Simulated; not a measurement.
# Nb₂O₅: a vibration from a frozen displacement

Computed with DFT r2SCAN, scalar-relativistic, plane waves, PAW. Settings: plane waves to 500 eV, k-mesh 6×6×6 (Γ-centred), Gaussian smearing 0.05 eV. No spin polarisation. Energies are free energies at this smearing, counted from the undisturbed cell; pressure is positive in compression.

The undisturbed cell (relaxed at this level; it needn't be the usual structure):

```yaml
crystal:
  lattice:
    - [6.44747, -1.91193, 0.00769]
    - [6.44747, 1.91193, 0.00769]
    - [-0.05359, 0.00000, 3.98238]
  atoms:
    - { symbol: Nb, position: [0.85365, 0.85365, 0.93349] }
    - { symbol: Nb, position: [0.14635, 0.14635, 0.06651] }
    - { symbol: O, position: [0.85121, 0.85121, 0.48794] }
    - { symbol: O, position: [0.14879, 0.14879, 0.51206] }
    - { symbol: O, position: [0.00000, 0.00000, 0.00000] }
    - { symbol: O, position: [0.68479, 0.68479, 0.00397] }
    - { symbol: O, position: [0.31521, 0.31521, 0.99603] }
```

Every Nb atom is moved by x along the Cartesian unit vector (1.000, 0.000, 0.000); the cell and all other atoms stay fixed. The cell's volume is 98.18 Å³; the moved atoms weigh 185.813 u together and the others 79.995 u. Some rows repeat others by symmetry and weren't run.

| x (Å) | ΔE (meV/cell) | total force on the moved atoms along the move (eV/Å) | pressure (GPa) |
| --- | --- | --- | --- |
| -0.2000 | 504.78 | 6.1883 | 4.0735 |
| -0.1750 | 365.77 | 4.9624 | 3.0859 |
| -0.1500 | 255.24 | 3.9073 | 2.2456 |
| -0.1250 | 169.13 | 3.0046 | 1.5462 |
| -0.1000 | 103.91 | 2.2341 | 0.9822 |
| -0.0750 | 56.51 | 1.5739 | 0.5487 |
| -0.0500 | 24.49 | 0.9998 | 0.2419 |
| -0.0250 | 6.03 | 0.4849 | 0.0590 |
| 0.0000 | 0.00 | 0.0000 | -0.0018 |
| 0.0250 | 6.03 | -0.4849 | 0.0590 |
| 0.0500 | 24.49 | -0.9998 | 0.2419 |
| 0.0750 | 56.51 | -1.5739 | 0.5487 |
| 0.1000 | 103.91 | -2.2341 | 0.9822 |
| 0.1250 | 169.13 | -3.0046 | 1.5462 |
| 0.1500 | 255.24 | -3.9073 | 2.2456 |
| 0.1750 | 365.77 | -4.9624 | 3.0859 |
| 0.2000 | 504.78 | -6.1883 | 4.0735 |

Question: What frequency belongs to this motion?

Answer: The force constant is k = −dF/dx = 19.396 eV/Å², from the parabola through x = -0.0250, 0 and 0.0250. In every cell the moved atoms swing against the rest, so the mass is μ = m₁m₂/(m₁ + m₂) = 55.920 u, and ν̃ = 521.5 cm⁻¹ × √(|k|/μ) = 307 cm⁻¹. The pattern needn't be a normal mode: ν̃² is then a weighted mean of the squared nonzero frequencies at the zone centre of this cell, taken without macroscopic field, so it lies between the lowest and the highest of them.

Question: How far does the harmonic law reach?

Answer: At x = -0.200 Å, kx²/2 = 387.92 meV against the computed 504.78 meV (+30.1 %): the well stiffens in this direction at large amplitude.

Question: The pressure changes with x². What does that say about the frequency under compression?

Answer: With E = k(V)x²/2, k ∝ V^(−2γ) and x scaling with the cell as V^(1/3), P − P0 = −∂E/∂V = (2γ − 2/3) ΔE/V. At x = 0.0500 Å, V(P − P0) = 98.18 × 0.24367 / 160.2 eV = 149.33 meV and ΔE = 24.49 meV, so γ = 1/3 + V(P − P0)/(2ΔE) = 3.38. This is the Grüneisen parameter of the motion under uniform scaling of the cell: shrinking the cell evenly by 1 % in volume raises the frequency by about 3.38 %.

Time and hardware: 9 of the runs behind this (r2SCAN single point; inputs of 7 atoms) took 17 to 25 s of wall time each (median 23 s), on 2 threads of Intel Xeon Platinum 8259CL (Skylake/Cascade Lake). Launch command: `dft run input.yaml --threads 2 --pin off --max-ram 5120MiB --backend cpu --events-out ev --progress --plain --runs-dir out`. The hosts were shared, and the program was a development build.
